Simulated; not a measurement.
# Sb2Au (Fm-3m): a series of runs

One crystal, Sb2Au, is run at these levels: r2SCAN+U; tasks: projected density of states.

All numbers are computed with an electronic-structure code; they aren't measurements. Logs are shortened: lines on timing, memory, paths and dates and some standing lists are left out, and cuts for length are marked.

**1. The structure**

The structure is cubic, space group Fm-3m (No. 225). The conventional cell has a = 6.656 Å, b = 6.656 Å, c = 6.656 Å, α = 90.00°, β = 90.00°, γ = 90.00°. Au (site symmetry m-3m) is surrounded by 8 Sb at 2.88 Å. Around Sb (site symmetry -43m) lie 4 Au at 2.88 Å.

**2. Projected density of states, r2SCAN+U**

Contents of input.yaml:

```yaml
crystal:
  lattice:
    - [0.0, 3.328, 3.328]
    - [3.328, 0.0, 3.328]
    - [3.328, 3.328, 0.0]
  atoms:
    - { symbol: Au, position: [0.0, 0.0, 0.0] }
    - { symbol: Sb, position: [0.75, 0.75, 0.75] }
    - { symbol: Sb, position: [0.25, 0.25, 0.25] }
hamiltonian:
  xc: r2scan
  pseudopotentials: { kind: paw }
  hubbard: { sites: [{ species: Au, l: d, u_eff: 2.0 }] }
kpoints:
  mp_grid: { grid: [7, 7, 7] }
scf:
  occupations: { method: fermi_dirac, width: 0.05 }
  n_extra_bands: 7
output:
  forces: true
  stress: true
  eigenvalues: true
  dos: { projected: true, de: 0.05, nscf_kmesh: { grid: [11, 11, 11] } }
```

Potentials or basis: built-in PAW.

On the command line:

```
$ dft run input.yaml --threads 2 --pin off --max-ram 5632MiB --backend cpu --events-out ev --progress --plain --runs-dir out
```

What it wrote:

```text
Warning: RAYON_NUM_THREADS=2 ignored (pool sized by the plan → 2); use --threads N
Au: projections on atomic orbitals take those of the free atom [Kr 4d10 4f14] 5s2 5p6 5d10 6s1, of charge +0.00 (hamiltonian.pseudopotentials.projection_atoms); the dataset's partial waves leave at most 9.9e-5 of an orbital's norm unspanned inside its sphere
Sb: projections on atomic orbitals take those of the free atom [Kr] 4d10 5s2 5p3, of charge +0.00 (hamiltonian.pseudopotentials.projection_atoms); the dataset's partial waves leave at most 3.6e-6 of an orbital's norm unspanned inside its sphere
scf.n_extra_bands = 7 over 25 filled bands (N_el = 49.0): the run solves 32 bands
Engine: dft, aarch64-unknown-linux-gnu
Pseudopotentials: kind: paw
Pseudopotential: Au, paw, valence charge 19, recommended cutoff 500 eV (meta_gga), Au.paw
Pseudopotential: Sb, paw, valence charge 15, recommended cutoff 500 eV (meta_gga), Sb.paw
Functional definition: r2SCAN
  parameter k0 = 0.174
  parameter k1 = 0.065
  parameter a1 = 4.9479
  exchange = r2scan_x(k0 = k0, k1 = k1, a1 = a1)
  correlation = r2scan_c
Crystal: 3 atoms, lattice volume = 73.719 Å³
Basis set: ecut = 500 eV, 1893 PW (Γ), exchange–correlation on 144×144×144 points (64 copies of the dense FFT grid, shifted against one another)
Bands: 32, of which v1, the nominal top of the filled ones, is band 25 counted from 1 (24 counted from 0)
Symmetry: 48 space group operations
Space group: Fm-3m (ITA 225), of the structure as read, at distance tolerance 4.2e-5 Å
k-points: 20 of 343
Non-local potential: Au, projectors of the file, l = 0: 3, l = 1: 2, l = 2: 2, l = 3: 1
Non-local potential: Sb, projectors of the file, l = 0: 2, l = 1: 2, l = 2: 2, l = 3: 2
PAW form: soft (Blöchl's): semilocal exchange-correlation on the pseudo side does not see the compensation charge
PAW frozen core: Au, regenerated for the run's functional (the file was generated under x = pbe(κ = 0.804, μ = 0.2195149727645171), c = pbe(β = 0.06672455060314922))
PAW frozen core: Sb, regenerated for the run's functional (the file was generated under x = pbe(κ = 0.804, μ = 0.2195149727645171), c = pbe(β = 0.06672455060314922))
PAW one-centre angular grid: Au, 590 points (default); XC on 160 Gauss nodes
PAW one-centre angular grid: Sb, 590 points (default); XC on 160 Gauss nodes
Initial density: superposition of atomic densities (chi_scale 0.1, normalization cell, long waves kept (reshape's long-wave potential 0.00 eV rms))
Initial wavefunctions: pseudopotential atomic-orbital guess
Functional: x = r2scan, c = r2scan; τ floored in thin density (d = 2e-4 eV/Å³)
SCF iter   1: F=—  HF=-26162.836424 eV  |F-HF|=—  |Δ(HF+E_count)|=         —  Δρ=9.03e-2  dr2=1.01e1  dr2_τ=3.69e-1  ethr=3.10e-3  ⟨swp⟩=8.8  Hψ=3074  notcnv=0
preconditioner: auto → LDOS  [metal: Δε(μ)=0.110 eV  Ē_g=10.182 eV  σ=0.050 eV  W_gap=0.50  n_scr=14 (ndim 8)  ℏωp=19.8 eV  f_vac=0.027  D(μ)=1.09/eV (n_scr^D=8)  β→1.0]
SCF iter   2: F=—  HF=-26161.407129 eV  |F-HF|=—  |Δ(HF+E_count)|=    1.43e0  Δρ=6.24e-2  dr2=3.08e0  dr2_τ=9.60e-1  ethr=3.10e-3  ⟨swp⟩=3.2  Hψ=1599  notcnv=0  defer=33
SCF iter   3: F=—  HF=-26160.770624 eV  |F-HF|=—  |Δ(HF+E_count)|=   6.37e-1  Δρ=7.48e-3  dr2=3.52e-2  dr2_τ=7.58e-3  ethr=3.10e-3  ⟨swp⟩=2.4  Hψ=1412  notcnv=0  defer=35
SCF iter   4: F=—  HF=-26160.773921 eV  |F-HF|=—  |Δ(HF+E_count)|=   3.30e-3  Δρ=1.32e-3  dr2=1.02e-3  dr2_τ=4.79e-5  ethr=7.19e-5  ⟨swp⟩=2.1  Hψ=1407  notcnv=0  defer=35
SCF iter   5: F=—  HF=-26160.774097 eV  |F-HF|=—  |Δ(HF+E_count)|=   1.76e-4  Δρ=4.82e-4  dr2=2.12e-4  dr2_τ=6.89e-6  ethr=2.08e-6  ⟨swp⟩=2.0  Hψ=1016  notcnv=0  defer=35
SCF iter   6: F=—  HF=-26160.774072 eV  |F-HF|=—  |Δ(HF+E_count)|=   2.45e-5  Δρ=1.56e-4  dr2=1.16e-5  dr2_τ=2.02e-6  ethr=4.32e-7  ⟨swp⟩=2.0  Hψ=1016  notcnv=0  defer=35
SCF iter   7: F=—  HF=-26160.774072 eV  |F-HF|=—  |Δ(HF+E_count)|=   7.21e-8  Δρ=2.79e-5  dr2=7.38e-7  dr2_τ=3.97e-8  ethr=2.37e-8  ⟨swp⟩=2.0  Hψ=1098  notcnv=0  defer=35
SCF iter   8: F=-26160.774072 eV  HF=-26160.774072 eV  |F-HF|=2.63e-8  |Δ(HF+E_count)|=   2.00e-8  Δρ=6.15e-6  dr2=3.85e-8  dr2_τ=1.57e-9  ethr=2.04e-10  ⟨swp⟩=11.0  Hψ=3132  notcnv=0
SCF 1 converged in 8 iterations: F = -26160.774072 eV  dr2 = 3.85e-8
NSCF: frozen V_eff on 56 k-points
SCF converged after 8 iterations
Free energy (F): -26160.774072 eV
Harris-Foulkes:  -26160.774072 eV  (|F-HF|=2.63e-8)
Internal energy: -26160.759884 eV  (E = F + TS)
E sigma→0 (E₀):  -26160.766978 eV
Entropy (-TS):   -0.014188 eV (-4.729 meV/atom)
Fermi energy:    13.650850 eV
--- Per-component energies (eV) ---
  E_band       = -649.692230
  E_kinetic    = 1020.962677
  E_local      = -5470.883225  (includes V_loc(G=0)·N_el)
  E_nonlocal   = 799.179281
  E_hartree    = 2437.259850
  E_xc         = -474.660285
  E_vxc        = -516.156589  (∫ρ·V_xc dr)
  E_hubbard    = 0.333157  (on-site DFT+U / exact-exchange correction)
  E_vhub       = -8.985188  (the Hubbard potential's part of the band-sum identity)
  E_paw        = -18932.314915  (= ΣΔE_a)
  E_vpaw       = -1383.976836  (= ΣTr[D̂ρ^β])
  E_aug_tail   = 0.000711  (compensation charges beyond the density's cutoff)
  E_vtau       = 35.657959  (kinetic-family band-sum trace: ∫τ·v_τ [+ j·A + Jᵃ·Aᵃ] dr)
  E_ewald      = -5541.472885
  E_core_change = 0.835750  (= ΣΔE_core)
  E_smearing   = -0.014188  (= −TS)
  E_closure    = -0.000000  (closes the sum)
  Σ components = -26160.774072   (vs F -26160.774072, Δ=0.00e0)
--- Forces (eV/Å), atoms counted from 1 ---
  atom   1  Au    -0.00000000     0.00000000    -0.00000000
  atom   2  Sb     0.00000000     0.00000000     0.00000000
  atom   3  Sb     0.00000000     0.00000000     0.00000000
  max |Σ_I F_I| component: 1.11e-16 eV/Å
--- Stress (GPa, compression-positive) ---
        8.274870       0.000000      -0.000000
       -0.000000       8.274870       0.000000
       -0.000000       0.000000       8.274870
  P = ⅓ Tr σ = 8.2749 GPa (82.749 kbar)
--- Band table (eV; the first three rows and the last of 20) ---
  k-point 0: bands = ["-95.1025", "-45.9686", "-45.9686", "-45.9686", "-16.9681", "-16.9681", "-16.9253", "-16.9253", "-16.9253", "-16.8760", "-16.8760", "-16.8760", "-16.8274", "-16.8274", "0.0093", "6.0738", "6.0738", "6.0738", "6.6965", "7.2156", "7.2156", "13.1401", "13.1401", "13.1401", "14.2009", "14.2009", "14.2009", "15.5843", "16.4412", "16.4412", "16.4412", "19.9835"]
  k-point 1: bands = ["-95.1025", "-45.9687", "-45.9686", "-45.9686", "-16.9611", "-16.9611", "-16.9238", "-16.9228", "-16.9228", "-16.8784", "-16.8784", "-16.8779", "-16.8344", "-16.8344", "0.2231", "5.0972", "6.1500", "6.1500", "7.1954", "7.1954", "7.6747", "11.5371", "12.6161", "12.6161", "13.8243", "14.1907", "14.1907", "16.0678", "16.9484", "16.9484", "18.2641", "20.9334"]
  k-point 2: bands = ["-95.1025", "-45.9688", "-45.9686", "-45.9686", "-16.9415", "-16.9415", "-16.9183", "-16.9158", "-16.9158", "-16.8850", "-16.8850", "-16.8840", "-16.8540", "-16.8540", "0.8327", "4.0126", "6.3121", "6.3121", "7.1886", "7.1886", "8.0412", "10.4434", "11.7702", "11.7702", "13.0950", "13.9495", "13.9495", "16.7322", "18.2634", "18.2634", "21.4730", "22.8257"]
  k-point 19: bands = ["-95.1025", "-45.9688", "-45.9688", "-45.9687", "-16.9369", "-16.9320", "-16.9187", "-16.9114", "-16.9008", "-16.8984", "-16.8902", "-16.8840", "-16.8642", "-16.8578", "2.7991", "2.8040", "6.0756", "6.5338", "6.9259", "7.2463", "7.3937", "7.6911", "9.2360", "12.1046", "13.6731", "15.9392", "16.6661", "17.8207", "18.0254", "21.4987", "22.3676", "22.3975"]
Occupation matrices written to <dir>
```

It took 8.3 s on 2 threads of Arm Neoverse V2, shared host; peak memory 0.59 GiB.

Results:

* Free energy: -26160.7741 eV
* Pressure: 8.3 GPa
* Band gap on the k mesh: none (metal or under the smearing width)
* Density of states at the Fermi level: 1.03 states/eV per cell

States per cell in windows of 1 eV (zero at the Fermi level; states under -8 eV left out):
| from (eV) | total | Sb 5p | Au 5d | Au 6s | Sb 5s |
| --- | --- | --- | --- | --- | --- |
| -8.0 | 3.22 | 0.84 | 2.25 | 0.10 | 0.02 |
| -7.0 | 5.92 | 0.60 | 5.01 | 0.19 | 0.08 |
| -6.0 | 1.80 | 0.38 | 1.00 | 0.11 | 0.29 |
| -5.0 | 1.16 | 0.66 | 0.28 | 0.06 | 0.13 |
| -4.0 | 1.27 | 0.86 | 0.20 | 0.04 | 0.12 |
| -3.0 | 1.29 | 0.92 | 0.16 | 0.02 | 0.14 |
| -2.0 | 1.34 | 0.94 | 0.14 | 0.02 | 0.19 |
| -1.0 | 0.97 | 0.67 | 0.09 | 0.04 | 0.13 |
| 0.0 | 1.60 | 1.20 | 0.14 | 0.10 | 0.07 |
| 1.0 | 1.90 | 1.37 | 0.09 | 0.23 | 0.04 |
| 2.0 | 2.03 | 1.35 | 0.05 | 0.34 | 0.02 |
| 3.0 | 1.44 | 0.95 | 0.03 | 0.14 | 0.01 |
| 4.0 | 0.81 | 0.22 | 0.01 | 0.05 | 0.01 |
| 5.0 | 1.22 | 0.07 | 0.00 | 0.06 | 0.01 |
| 6.0 | 1.41 | 0.06 | 0.00 | 0.06 | 0.01 |
| 7.0 | 1.95 | 0.06 | 0.00 | 0.04 | 0.00 |

Eigenvalues of the final occupation matrices:
```
  site  spin  trace               eigenvalues
site 1     1   4.83  0.95 0.95 0.95 0.99 0.99
```

Caveat: U without spin polarisation on a metal has little footing; the PAW data sets come from PBE, with cores solved anew for the run's functional, which leaves a small shift of forces and pressure; the U is typed as a test and isn't derived for this compound; the density of states is complete only up to the lowest level of the last band computed. Spin-orbit coupling is left out, which matters for the levels of Au, Sb.

**3. Projected density of states, r2SCAN+U**

Edit input.yaml of step 2 so:

```diff
@@ -12,3 +12,3 @@
   pseudopotentials: { kind: paw }
-  hubbard: { sites: [{ species: Au, l: d, u_eff: 2.0 }] }
+  hubbard: { sites: [{ species: Au, l: d, u_eff: 3.0 }] }
 kpoints:
```

Potentials or basis: built-in PAW.

On the command line:

```
$ dft run input.yaml --threads 2 --pin off --max-ram 5632MiB --backend cpu --events-out ev --progress --plain --runs-dir out
```

What it wrote:

```text
Warning: RAYON_NUM_THREADS=2 ignored (pool sized by the plan → 2); use --threads N
Au: projections on atomic orbitals take those of the free atom [Kr 4d10 4f14] 5s2 5p6 5d10 6s1, of charge +0.00 (hamiltonian.pseudopotentials.projection_atoms); the dataset's partial waves leave at most 9.9e-5 of an orbital's norm unspanned inside its sphere
Sb: projections on atomic orbitals take those of the free atom [Kr] 4d10 5s2 5p3, of charge +0.00 (hamiltonian.pseudopotentials.projection_atoms); the dataset's partial waves leave at most 3.6e-6 of an orbital's norm unspanned inside its sphere
scf.n_extra_bands = 7 over 25 filled bands (N_el = 49.0): the run solves 32 bands
[... 10 set-up lines as earlier in the session ...]
Crystal: 3 atoms, lattice volume = 73.719 Å³
Basis set: ecut = 500 eV, 1893 PW (Γ), exchange–correlation on 144×144×144 points (64 copies of the dense FFT grid, shifted against one another)
Bands: 32, of which v1, the nominal top of the filled ones, is band 25 counted from 1 (24 counted from 0)
[... 2 set-up lines as earlier in the session ...]
k-points: 20 of 343
[... 10 set-up lines as earlier in the session ...]
SCF iter   1: F=—  HF=-26162.427882 eV  |F-HF|=—  |Δ(HF+E_count)|=         —  Δρ=8.32e-2  dr2=8.47e0  dr2_τ=3.02e-1  ethr=3.10e-3  ⟨swp⟩=8.8  Hψ=3075  notcnv=0
preconditioner: auto → LDOS  [insulator: Δε(μ)=0.140 eV  Ē_g=10.376 eV  σ=0.050 eV  W_gap=0.53  n_scr=14 (ndim 8)  ℏωp=19.8 eV  f_vac=0.027  D(μ)=1.28/eV (n_scr^D=8)  ε∞_Penn≈4.6  β→1.0]
SCF iter   2: F=—  HF=-26160.822829 eV  |F-HF|=—  |Δ(HF+E_count)|=    1.61e0  Δρ=4.73e-2  dr2=1.48e0  dr2_τ=6.49e-1  ethr=3.10e-3  ⟨swp⟩=3.0  Hψ=1519  notcnv=0  defer=33
SCF iter   3: F=—  HF=-26160.605069 eV  |F-HF|=—  |Δ(HF+E_count)|=   2.18e-1  Δρ=5.71e-3  dr2=1.63e-2  dr2_τ=6.07e-3  ethr=3.01e-3  ⟨swp⟩=2.0  Hψ=1404  notcnv=0  defer=36
SCF iter   4: F=—  HF=-26160.613229 eV  |F-HF|=—  |Δ(HF+E_count)|=   8.16e-3  Δρ=1.33e-3  dr2=9.47e-4  dr2_τ=4.98e-5  ethr=3.33e-5  ⟨swp⟩=2.0  Hψ=1263  notcnv=0  defer=36
SCF iter   5: F=—  HF=-26160.613263 eV  |F-HF|=—  |Δ(HF+E_count)|=   3.44e-5  Δρ=4.19e-4  dr2=1.70e-4  dr2_τ=4.12e-6  ethr=1.93e-6  ⟨swp⟩=2.0  Hψ=1015  notcnv=0  defer=36
SCF iter   6: F=—  HF=-26160.613259 eV  |F-HF|=—  |Δ(HF+E_count)|=   3.94e-6  Δρ=1.69e-4  dr2=1.74e-5  dr2_τ=2.15e-6  ethr=3.46e-7  ⟨swp⟩=2.0  Hψ=1014  notcnv=0  defer=36
SCF iter   7: F=—  HF=-26160.613248 eV  |F-HF|=—  |Δ(HF+E_count)|=   1.18e-5  Δρ=2.18e-5  dr2=3.87e-7  dr2_τ=2.33e-8  ethr=3.54e-8  ⟨swp⟩=2.0  Hψ=1078  notcnv=0  defer=36
SCF iter   8: F=-26160.613248 eV  HF=-26160.613248 eV  |F-HF|=2.15e-8  |Δ(HF+E_count)|=   7.08e-8  Δρ=5.67e-6  dr2=3.20e-8  dr2_τ=2.18e-9  ethr=2.04e-10  ⟨swp⟩=10.8  Hψ=3038  notcnv=0
SCF 1 converged in 8 iterations: F = -26160.613248 eV  dr2 = 3.20e-8
NSCF: frozen V_eff on 56 k-points
SCF converged after 8 iterations
Free energy (F): -26160.613248 eV
Harris-Foulkes:  -26160.613248 eV  (|F-HF|=2.15e-8)
Internal energy: -26160.598642 eV  (E = F + TS)
E sigma→0 (E₀):  -26160.605945 eV
Entropy (-TS):   -0.014606 eV (-4.869 meV/atom)
Fermi energy:    13.618521 eV
--- Per-component energies (eV) ---
  E_band       = -652.664622
  E_kinetic    = 1021.485796
  E_local      = -5473.092315  (includes V_loc(G=0)·N_el)
  E_nonlocal   = 799.450163
  E_hartree    = 2438.974939
  E_xc         = -474.669001
  E_vxc        = -516.182115  (∫ρ·V_xc dr)
  E_hubbard    = 0.465532  (on-site DFT+U / exact-exchange correction)
  E_vhub       = -13.583608  (the Hubbard potential's part of the band-sum identity)
  E_paw        = -18932.577333  (= ΣΔE_a)
  E_vpaw       = -1384.350912  (= ΣTr[D̂ρ^β])
  E_aug_tail   = 0.000711  (compensation charges beyond the density's cutoff)
  E_vtau       = 35.667417  (kinetic-family band-sum trace: ∫τ·v_τ [+ j·A + Jᵃ·Aᵃ] dr)
  E_ewald      = -5541.472885
  E_core_change = 0.835750  (= ΣΔE_core)
  E_smearing   = -0.014606  (= −TS)
  E_closure    = 0.000000  (closes the sum)
  Σ components = -26160.613248   (vs F -26160.613248, Δ=0.00e0)
--- Forces (eV/Å), atoms counted from 1 ---
  atom   1  Au    -0.00000000     0.00000000    -0.00000000
  atom   2  Sb    -0.00000000    -0.00000000    -0.00000000
  atom   3  Sb    -0.00000000    -0.00000000    -0.00000000
  max |Σ_I F_I| component: 1.30e-16 eV/Å
--- Stress (GPa, compression-positive) ---
        8.516671      -0.000000      -0.000000
        0.000000       8.516671      -0.000000
        0.000000       0.000000       8.516671
  P = ⅓ Tr σ = 8.5167 GPa (85.167 kbar)
--- Band table (eV; the first three rows and the last of 20) ---
  k-point 0: bands = ["-94.9530", "-45.8298", "-45.8298", "-45.8298", "-16.9906", "-16.9906", "-16.9474", "-16.9474", "-16.9474", "-16.8984", "-16.8984", "-16.8984", "-16.8496", "-16.8496", "0.0060", "5.7853", "5.7853", "5.7853", "6.6818", "6.8241", "6.8241", "13.0609", "13.0609", "13.0609", "14.2066", "14.2066", "14.2066", "15.6219", "16.4409", "16.4409", "16.4409", "19.9733"]
  k-point 1: bands = ["-94.9529", "-45.8299", "-45.8298", "-45.8298", "-16.9835", "-16.9835", "-16.9460", "-16.9449", "-16.9449", "-16.9008", "-16.9008", "-16.9002", "-16.8566", "-16.8566", "0.2193", "4.9307", "5.8577", "5.8577", "6.8069", "6.8069", "7.5245", "11.5098", "12.5608", "12.5608", "13.8046", "14.1715", "14.1715", "16.0733", "16.9506", "16.9506", "18.2829", "20.9239"]
  k-point 2: bands = ["-94.9529", "-45.8300", "-45.8298", "-45.8298", "-16.9639", "-16.9639", "-16.9406", "-16.9380", "-16.9380", "-16.9074", "-16.9074", "-16.9062", "-16.8762", "-16.8762", "0.8240", "3.9046", "6.0089", "6.0089", "6.8049", "6.8049", "7.8090", "10.4470", "11.7421", "11.7421", "13.0712", "13.9073", "13.9073", "16.7378", "18.2688", "18.2688", "21.4835", "22.8284"]
  k-point 19: bands = ["-94.9530", "-45.8300", "-45.8300", "-45.8299", "-16.9591", "-16.9543", "-16.9409", "-16.9336", "-16.9231", "-16.9208", "-16.9127", "-16.9062", "-16.8864", "-16.8799", "2.7277", "2.7480", "5.9606", "6.3095", "6.5850", "6.9259", "7.0973", "7.4291", "9.1375", "12.0552", "13.6423", "15.9481", "16.6514", "17.8020", "18.0301", "21.5082", "22.3681", "22.3964"]
Occupation matrices written to <dir>
```

dos.tsv:

```text
# E-E_F[eV]	g_bin_mean(E)[states/eV]	N(E)
# format = dft-dos/2
# fermi_ev = 13.544811
# fermi_mp_grid = 11 11 11
# fermi_mp_shift = 0 0 0
# nscf_kmesh_grid = 11 11 11
# nscf_kmesh_shift = 0 0 0
# tetrahedron_fermi_ev = 13.580180
# g_bin_mean(E): the states in a bin one row spacing wide, centred on E, divided by that spacing. States that the method places at a single energy (under output.dos.method: tetrahedron, those of a tetrahedron whose four corners have one energy) are counted whole in the row whose bin holds that energy (on the edge of two bins, in the lower row). The sum of g_bin_mean over a run of rows, times the row spacing, is the number of states from half a spacing under the first of them to half a spacing over the last (a plain sum, not the trapezoid rule).
-108.997798	0.000000e0	0.000000e0
-108.947798	0.000000e0	0.000000e0
-108.897798	0.000000e0	0.000000e0
-108.847798	0.000000e0	0.000000e0
-108.797798	0.000000e0	0.000000e0
-108.747798	0.000000e0	0.000000e0
[... 2392 lines left out ...]
10.902202	0.000000e0	6.400000e1
10.952202	0.000000e0	6.400000e1
```

occupation_matrices:

```text
# The occupation matrices of the corrected shells as a run of the program 0.0.0 ended. An entry of
# hamiltonian.hubbard.sites starts from them by `starting_ns: <path of this file>`, where that key's refused
# combinations let it.
# Free energy -26160.613248 eV.
# projection_atom_Au: [Kr 4d10 4f14] 5s2 5p6 5d10 6s1
# projection_atom_Sb: [Kr] 4d10 5s2 5p3
format: dft-occupation-matrices/1
state: converged
spin: unpolarized
projectors: all-electron-ortho-atomic
projection_frame: null
lattice: # Å
  - [0.0, 3.328, 3.328]
  - [3.328, 0.0, 3.328]
  - [3.328, 3.328, 0.0]
atoms: # fractions of the lattice vectors
  - {symbol: Au, position: [0.0, 0.0, 0.0]}
  - {symbol: Sb, position: [0.75, 0.75, 0.75]}
  - {symbol: Sb, position: [0.25, 0.25, 0.25]}
sites: # a site counts the atoms from 0
  - {site: 0, l: d, shell: 5, starting_ns: [{spin: up, occupation_matrix: site0_d}]} # 9.677 electrons, filled orbitals 5
occupation_matrices: # on the real harmonics m = 0, +1, -1, ... of the Cartesian axes; of spinors up first
  site0_d:
    matrix:
      - [0.9874437605862895, 0.0, -1.3552527156068805e-20, -1.360673726469308e-17, -2.981555974335137e-19]
      - [-2.710505431213761e-20, 0.9544666531037942, -4.336808689942018e-19, 2.710505431213761e-20, -1.0842021724855044e-19]
      - [1.3552527156068805e-20, -4.87890977618477e-19, 0.9544666531037942, -1.3552527156068805e-20, -2.710505431213761e-20]
      - [-2.2714035513571318e-17, 0.0, -3.2526065174565133e-19, 0.9874437605862892, 1.7618285302889447e-19]
      - [-2.710505431213761e-19, 1.0842021724855044e-19, -2.710505431213761e-20, 2.710505431213761e-20, 0.9544666531037941]
```

It took 8.1 s on 2 threads of Arm Neoverse V2, shared host; peak memory 0.6 GiB.

What came out:

* Free energy: -26160.6132 eV
* Pressure: 8.5 GPa
* Band gap on the k mesh: none (metal or under the smearing width)
* Density of states at the Fermi level: 1.04 states/eV per cell

States per cell in windows of 1 eV (zero at the Fermi level; states under -8 eV left out):
```csv
from (eV),total,Sb 5p,Au 5d,Au 6s,Sb 5s
-8.0,3.78,0.82,2.84,0.08,0.02
-7.0,5.48,0.50,4.65,0.20,0.09
-6.0,1.70,0.39,0.86,0.11,0.32
-5.0,1.06,0.63,0.21,0.07,0.13
-4.0,1.26,0.88,0.17,0.05,0.12
-3.0,1.26,0.92,0.14,0.02,0.13
-2.0,1.43,1.02,0.14,0.02,0.20
-1.0,0.92,0.64,0.08,0.04,0.13
0.0,1.45,1.12,0.12,0.06,0.08
1.0,1.84,1.33,0.09,0.22,0.04
2.0,2.15,1.42,0.05,0.37,0.03
3.0,1.51,1.03,0.03,0.15,0.01
4.0,0.81,0.28,0.01,0.05,0.01
5.0,1.18,0.07,0.00,0.06,0.01
6.0,1.39,0.06,0.00,0.07,0.01
7.0,1.85,0.06,0.00,0.05,0.00
```

Eigenvalues of the final occupation matrices:
| site | spin | trace | eigenvalues |
| --- | --- | --- | --- |
| site 1 | 1 | 4.84 | 0.95 0.95 0.95 0.99 0.99 |

Caveat: U without spin polarisation on a metal has little footing; the PAW data sets come from PBE, with cores solved anew for the run's functional, which leaves a small shift of forces and pressure; the U is typed as a test and isn't derived for this compound; the density of states is complete only up to the lowest level of the last band computed. Spin-orbit coupling is left out, which matters for the levels of Au, Sb.
